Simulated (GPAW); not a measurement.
GaSb:

```
Sb Ga
1.0
     0.00000    3.05900    3.05900
     3.05900    0.00000    3.05900
     3.05900    3.05900    0.00000
Sb Ga
1 1
Cartesian
  4.5885 4.5885 4.5885
  0.0000 0.0000 0.0000
```

* Program: GPAW 26.7.0
* Task: relaxation of cell and atoms
* Functional: PBE
* Potentials or basis: GPAW PAW data sets (gpaw-data 1.2.1)
* Cutoff: 600 eV
* Basis: pw
* k mesh: 8 × 8 × 8
* Occupations: fermi-dirac, width 0.05 eV
* Spin: no spin polarisation

At the start: pressure 2.3 GPa; volume 28.62 Å³/atom.

Task: Where does the relaxation end?

Result: Over 3 steps the energy falls by 9.7 meV/atom and the volume is 29.94 Å³/atom (+4.6 %); space group F-43m (No. 216, to 0.05 Å).

Step by step:
| step | energy change (eV) | largest force (eV/Å) | pressure (GPa) | volume (Å³) |
| --- | --- | --- | --- | --- |
| 1 | 0.0000 | 0.0000 | 2.35 | 57.25 |
| 2 | -0.0068 | 0.0000 | 1.86 | 57.77 |
| 3 | -0.0194 | 0.0000 | 0.07 | 59.88 |

Final structure:
```cif
data_structure
_symmetry_space_group_name_H-M 'P 1'
_symmetry_Int_Tables_number 1
_cell_length_a 4.3913
_cell_length_b 4.3913
_cell_length_c 4.3913
_cell_angle_alpha 60.000
_cell_angle_beta 60.000
_cell_angle_gamma 60.000
_cell_volume 59.88
loop_
_atom_site_label
_atom_site_type_symbol
_atom_site_fract_x
_atom_site_fract_y
_atom_site_fract_z
_atom_site_occupancy
Sb1 Sb 0.75000 0.75000 0.75000 1
Ga1 Ga 0.00000 0.00000 0.00000 1
```

Caveat: the real-space grid changes only in steps as the cell moves.

Cost: the PBE cell relaxation behind this (2 atoms in its input) took 39 s of wall time on one thread of Arm Neoverse V2. The host was shared, so the time is rough.
